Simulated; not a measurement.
# SnP: compression at zero temperature

The task here is to estimate one member of a computed series from the others.

Program: an electronic-structure code. Level of theory: DFT PBE, scalar-relativistic, plane waves, PAW. These are calculated values, not measurements.

1 further run of the same task is left out (set aside as unsound or not needed).

## The system as given

The structure is cubic, space group Fm-3m (No. 225). The conventional cell has a = 5.591 Å, b = 5.591 Å, c = 5.591 Å, α = 90.00°, β = 90.00°, γ = 90.00°. Around Sn (site symmetry m-3m) lie 6 P at 2.80 Å. Around P (site symmetry m-3m) lie 6 Sn at 2.80 Å.

Coordinates:

```
CELL_PARAMETERS angstrom
0.00000 2.79565 2.79565
2.79565 0.00000 2.79565
2.79565 2.79565 0.00000
ATOMIC_POSITIONS crystal
Sn 0.50000 0.50000 0.50000
P 0.00000 0.00000 0.00000
```

It goes back to an entry of the Materials Project, which need not be the stable form.

This cell was relaxed beforehand with the same method: volume 21.85 Å³/atom, gap on the mesh none (metal).

Set-up of the first run:

input.yaml reads:

```yaml
crystal:
  lattice:
    - [0.0, 2.8045039558, 2.8045039558]
    - [2.8045039558, 0.0, 2.8045039558]
    - [2.8045039558, 2.8045039558, 0.0]
  atoms:
    - { symbol: Sn, position: [0.5, 0.5, 0.5] }
    - { symbol: P, position: [0.0, 0.0, 0.0] }
basis:
  ecutwfc: 420
kpoints:
  mp_grid: { grid: [14, 14, 14] }
hamiltonian:
  xc: pbe
scf:
  occupations: { method: gaussian, width: 0.1 }
output:
  forces: true
  stress: true
  eigenvalues: true
relax:
  adjacent_minimum: "off"
  f_tol: 0.008
  max_steps: 50
  cell: { stress_tol: 0.08, p_target: -1.0 }
```

Among the steps run: Target pressure -1 GPa; Relaxing at 1 GPa; Relaxing at 4 GPa; Relaxing at 12 GPa; Target pressure 25 GPa; Target pressure 50 GPa; Relaxing at 90 GPa.

One of the session's tables, all rows but one given; the rest of the session is left out.

It belongs to the step «Volume, cell and gap against pressure». Lengths are those of the vectors of the cell that was run:

```
P (GPa)  V (Å³/atom)  a (Å)  b (Å)  c (Å)  ΔH (eV/atom)
     -1        22.15  3.972  3.972  3.972        -0.137
      0        21.85  3.954  3.954  3.954         0.000
      1        21.55  3.936  3.936  3.936         0.135
      4        20.81  3.890  3.890  3.890         0.532
     12            ?      ?      ?      ?             ?
     25        17.74  3.688  3.688  3.688         3.030
     50        15.86  3.554  3.554  3.554         5.639
     90        14.10  3.416  3.416  3.416         9.360
```

**Question.** Estimate the row for P (GPa) = 12.

Worked estimate for «V (Å³/atom)». A straight line through the neighbours (4, 20.81) and (25, 17.74) gives 20.81 + (17.74 − 20.81) × (12 − 4) / (25 − 4) = 19.64; a parabola fitted to 4 rows on both sides gives 19.51.

The run gave: V (Å³/atom): 19.33; a (Å): 3.796; b (Å): 3.796; c (Å): 3.796; ΔH (eV/atom): 1.532. In «V (Å³/atom)» the line misses by +0.31 and the parabola by +0.18.

ΔH is E + PV over the energy at zero pressure; a, b and c are the vectors of the computed cell. 

To keep in mind: Other structures may take over in this range; these runs cannot find them.

Cost: 8 timed runs behind this (inputs of 2 atoms) needed 15 to 20 s of wall time each (median 17 s), on one thread (processor not recorded). Of these: PBE cell relaxation, 19 s. The program was a development build.
